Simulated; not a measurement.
SnS (started from an entry of an open crystallographic database), relaxed with r2SCAN+rVV10, was run in a PAW code under altered settings. All numbers are computed, without spin polarisation but where a row says otherwise.

```
CELL_PARAMETERS angstrom
0.00000 2.88843 2.88843
2.88843 0.00000 2.88843
2.88843 2.88843 0.00000
ATOMIC_POSITIONS crystal
Sn 0.50000 0.50000 0.50000
S 0.00000 0.00000 0.00000
```

The base run's other keys:
```yaml
kpoints:
  mp_grid: { grid: [4, 4, 4] }
hamiltonian:
  xc: hse06
scf:
  occupations: { method: fixed }
  n_extra_bands: 4
```

It takes 14 iterations with 941 plane waves at 420 eV and 8 k points, and leaves a mean stress of -0.99 GPa. The gap over this mesh is 0.607 eV. It ran on 4 threads of AMD EPYC 7R43 64-Core Processor (Zen 3), on a shared host.

Outcomes, with energy and stress as changes against the base:
```
                                    setting    outcome  ΔF (meV/atom)  Δ mean stress (GPa)  gap on the mesh (eV)  iterations  wall time
   PBE hybrid, exx coeff 0.1, omega 0.1 1/Å  converged              –                 +0.8                 0.699          12      5.9 s
PBE hybrid, exx coeff 0.5, omega 0.2078 1/Å  converged              –                 -1.2                 0.499          17      6.8 s
  PBE hybrid, exx coeff 0.15, omega 0.1 1/Å  converged              –                 +0.5                 0.708          13      5.7 s
     PBE hybrid, exx coeff 0.05, unscreened  converged              –                 +1.1                 0.754          10      5.5 s
  PBE hybrid, exx coeff -0.2, omega 0.3 1/Å    refused              –                    –                     –           –     0.07 s
   scf.occupations: methfessel_paxton 0.001  converged            0.0                  0.0                 0.607          13      6.4 s
```
A dash marks a value that wasn't obtained or can't be compared. Stress is positive in compression. The base took 6 s.

- PBE hybrid, exx coeff 0.1, omega 0.1 1/Å. That is 10 % exact exchange, screened with ω = 0.1 1/Å, against HSE06's 25 % screened at 0.208 1/Å. The mean stress moves by +0.8 GPa and the gap on the mesh by +0.092 eV (to 0.699). Totals of different functionals aren't comparable. The program warns that on this mesh the truncation of the exchange isn't bounded, so part of the change can be an error of the mesh.
- PBE hybrid, exx coeff 0.5, omega 0.2078 1/Å. That is 50 % exact exchange, screened with ω = 0.2078 1/Å, against HSE06's 25 % screened at 0.208 1/Å. The mean stress moves by -1.2 GPa and the gap on the mesh by -0.108 eV (to 0.499). Totals of different functionals aren't comparable.
- PBE hybrid, exx coeff 0.15, omega 0.1 1/Å. That is 15 % exact exchange, screened with ω = 0.1 1/Å, against HSE06's 25 % screened at 0.208 1/Å. The mean stress moves by +0.5 GPa and the gap on the mesh by +0.100 eV (to 0.708). Totals of different functionals aren't comparable. The program warns that on this mesh the truncation of the exchange isn't bounded, so part of the change can be an error of the mesh.
- PBE hybrid, exx coeff 0.05, unscreened. That is 5 % exact exchange, at all ranges, against HSE06's 25 % screened at 0.208 1/Å. The mean stress moves by +1.1 GPa and the gap on the mesh by +0.147 eV (to 0.754). Totals of different functionals aren't comparable.
- PBE hybrid, exx coeff -0.2, omega 0.3 1/Å. It is rejected at once. Error: invalid value for `hamiltonian.xc.exx.coeff`: must be finite and in (0, 1]; got -0.2

Within 1 meV an atom, 0.1 GPa and 0.005 eV of the base stay: scf.occupations: methfessel_paxton 0.001.

Spin-orbit coupling is left out, which matters wherever the heavy atoms make up the band edges.

The stress of a hybrid is loosely converged in these runs.

The meshes of the hybrids are coarse, so their gaps aren't converged to the digits shown.
